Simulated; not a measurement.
Convergence test, SnAu$_{5}$

All numbers below come from an electronic-structure code, DFT PBEsol, scalar-relativistic, plane waves, PAW.

```cif
data_structure
_symmetry_space_group_name_H-M 'P 1'
_symmetry_Int_Tables_number 1
_cell_length_a 5.6097
_cell_length_b 5.6097
_cell_length_c 5.6097
_cell_angle_alpha 53.983
_cell_angle_beta 53.983
_cell_angle_gamma 53.983
_cell_volume 107.28
loop_
_atom_site_label
_atom_site_type_symbol
_atom_site_fract_x
_atom_site_fract_y
_atom_site_fract_z
_atom_site_occupancy
Sn1 Sn 0.00000 0.00000 0.00000 1
Au1 Au 0.66930 0.66930 0.66930 1
Au2 Au 0.33070 0.33070 0.33070 1
Au3 Au 0.50000 0.17365 0.82635 1
Au4 Au 0.82635 0.50000 0.17365 1
Au5 Au 0.17365 0.82635 0.50000 1
```

| Property | Result |
| --- | --- |
| plane-wave cutoff | 420 eV |
| Γ-centred k-mesh | 12×12×12 |
| spin treatment | unpolarised |

The atoms stay fixed while the occupation rule is varied. ΔE is the energy extrapolated to zero smearing, less that of the reference run (12×12×12 Γ-centred mesh, Gaussian smearing 0.1 eV). The cell isn't necessarily relaxed at this level. Spin–orbit coupling is left out. Pressure is positive in compression.

```csv
"rule, width (eV)",ΔE (meV/atom),"ΔF, free energy (meV/atom)",P (GPa),largest change of a force component (eV/Å)
Gaussian 0.1,?,?,?,?
Gaussian 0.05,?,?,?,?
Fermi–Dirac 0.01,0.04,0.73,-0.03,0.002
Fermi–Dirac 0.05,?,?,?,?
Fermi–Dirac 0.1,-0.08,-4.09,-0.01,0.004
Fermi–Dirac 0.2,0.21,-18.5,0.10,0.007
Fermi–Dirac 0.3,1.41,-43.3,0.28,0.013
Methfessel–Paxton 0.05,?,?,?,?
Methfessel–Paxton 0.2,0.01,0.71,-0.03,0.001
Methfessel–Paxton 0.3,-0.10,0.60,-0.05,0.003
cold 0.05,0.01,0.73,-0.03,0.002
cold 0.5,-0.60,1.48,-0.02,0.010
tetrahedron,-0.35,0.40,-0.09,0.003
```

(1) Fill in the withheld rows.

## Answers

(1) The withheld rows:

| rule, width (eV) | ΔE (meV/atom) | ΔF, free energy (meV/atom) | P (GPa) | largest change of a force component (eV/Å) |
| --- | --- | --- | --- | --- |
| Gaussian 0.1 | 0.00 | 0.00 | -0.03 | 0.000 |
| Gaussian 0.05 | 0.01 | 0.56 | -0.03 | 0.001 |
| Fermi–Dirac 0.05 | -0.01 | -0.48 | -0.03 | 0.001 |
| Methfessel–Paxton 0.05 | 0.03 | 0.76 | -0.03 | 0.002 |

Timing: 13 timed runs behind this (PBEsol single point; inputs of 6 atoms) took 89 s to 3.6 min of wall time each (median 93 s), on one thread of AMD EPYC 7R43 (Zen 3) or Intel Xeon at 2.7 GHz. Launch command: `dft run input.yaml --threads 1 --pin off --max-ram 2560MiB --backend cpu --events-out ev --progress --plain --runs-dir out`. The hosts were shared, so the times are rough. The program was a development build.
